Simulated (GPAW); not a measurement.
The system is Sm.

```xyz
2
Lattice="3.6440 0.0000 0.0000 -1.8220 3.1558 0.0000 0.0000 0.0000 5.8760" Properties=species:S:1:pos:R:3 pbc="T T T"
Sm    1.8220    1.0519    4.4070
Sm    0.0000    2.1039    1.4690
```

This isn't the form of Sm at room conditions, which is rhombohedral.

| Item | Value |
| --- | --- |
| Program | GPAW 26.7.0 |
| Task | relaxation of cell and atoms |
| Functional | LDA |
| Potentials or basis | the program's PAW data sets (release 1.2.1) made for this functional |
| Cutoff | 800 eV |
| Basis | pw |
| k mesh | 5 × 5 × 3 |
| Occupations | fermi-dirac, width 0.05 eV |
| Spin | collinear spin, ferromagnetic start |
| Starting moments | [5.0, 5.0] μB |

At the start: pressure -1.2 GPa; volume 33.79 Å³/atom.

**Question.** Where does the relaxation end?

**Answer.** Over 6 steps the energy falls by 9.6 meV/atom and the volume is 31.85 Å³/atom (-5.7 %); space group P6_3/mmc (No. 194, to 0.05 Å); moment 12.58 μB per cell.

Step by step:
| step | energy change (eV) | largest force (eV/Å) | pressure (GPa) | volume (Å³) |
| --- | --- | --- | --- | --- |
| 1 | 0.0000 | 0.0000 | -1.20 | 67.57 |
| 2 | -0.0030 | 0.0000 | -1.10 | 67.21 |
| 3 | -0.0192 | 0.0000 | 0.07 | 63.42 |
| 4 | -0.0191 | 0.0000 | 0.01 | 63.59 |
| 5 | -0.0191 | 0.0000 | 0.00 | 63.61 |
| 6 | -0.0191 | 0.0000 | -0.03 | 63.69 |

Final structure:
```yaml
crystal:
  lattice:
    - [3.56219, 0.00000, 0.00000]
    - [-1.78110, 3.08495, 0.00000]
    - [0.00000, 0.00000, 5.79572]
  atoms:
    - { symbol: Sm, position: [0.66667, 0.33333, 0.75000] }
    - { symbol: Sm, position: [0.33333, 0.66667, 0.25000] }
```

Caveat: the k mesh is coarse (spacing up to 0.40 Å⁻¹), so the values aren't converged; one-centre terms of the f shell are cut off; the magnetic or orbital state may not be the lowest; each step starts from the last one's moments, so a moment once lost doesn't come back; the real-space grid changes only in steps as the cell moves.

Cost: the LDA cell relaxation behind this (2 atoms in its input) needed 8.1 min of wall time on one thread of Intel Xeon at 2.7 GHz. The host was shared, so the time is rough.
